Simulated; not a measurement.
## Sensitivity of the gradients in CsTeF₅ to the input

Cell: a computed structure from the Materials Project (it need not be an observed phase), atoms as given.

Space group Pnma (No. 62); a = 10.0952, b = 6.6250, c = 8.2127 Å.

```
site  Wyckoff  site symmetry       x       y       z
  Cs       4c            .m.  0.1703  0.2500  0.6341
  Te       4c            .m.  0.0673  0.2500  0.1383
  F9       8d              1  0.1351  0.0469  0.9792
 F17       8d              1  0.0694  0.0365  0.3079
 F25       4c            .m.  0.2497  0.2500  0.1942
```

One atom of each set is listed.

Reference run. The numbers come from a DFT calculation (PBE, plane waves and PAW, scalar-relativistic, 420 eV cutoff, Γ-centred 2×3×3 k-points, Fermi–Dirac smearing 0.02 eV).

(1) The input is changed as follows: `kpoints.mp_grid.grid`: [2, 3, 3] → [1, 1, 1]. What happens to V_zz (10²¹ V/m²) and η?

Answers

(1) 

```csv
site,V_zz reference,η reference,V_zz changed,η changed
Cs,3.06,0.24,3.84,0.18
Te,-34.0,0.02,-34.2,0.00
F9,11.39,0.14,11.32,0.11
F17,11.56,0.17,11.64,0.13
F25,17.77,0.04,18.04,0.00
```

The largest change of V_zz is on Cs, from 3.06 to 3.84. In per cent, |V_zz| changes by +25 on Cs, +1 on Te, -1 to +2 on F (all sites that start above 0.5). On Cs V_xx and V_yy change places (or their axes turn by over 50°), so the two values of η hide a larger change. SCF iterations: 9 and 8. In the changed run the k-mesh is coarser than the standard one, so its values aren't converged ones.

On the reference run: The largest force is 0.7 eV/Å, so the atoms aren't at the calculated equilibrium and relaxing them would move these values. Without spin–orbit coupling the gradients at and beside Te can be off by some per cent, at some sites by more.

Cost: of two timed runs behind this (inputs of 28 atoms), the shorter took 14 s of wall time and the longer 67 s, on one thread of Intel Xeon Platinum 8259CL (Skylake/Cascade Lake). Launch command: `dft run input.yaml --threads 1 --pin off --max-ram 2560MiB --backend cpu --events-out ev --progress --plain --runs-dir out`. The hosts were shared with other jobs. The program was a development build.
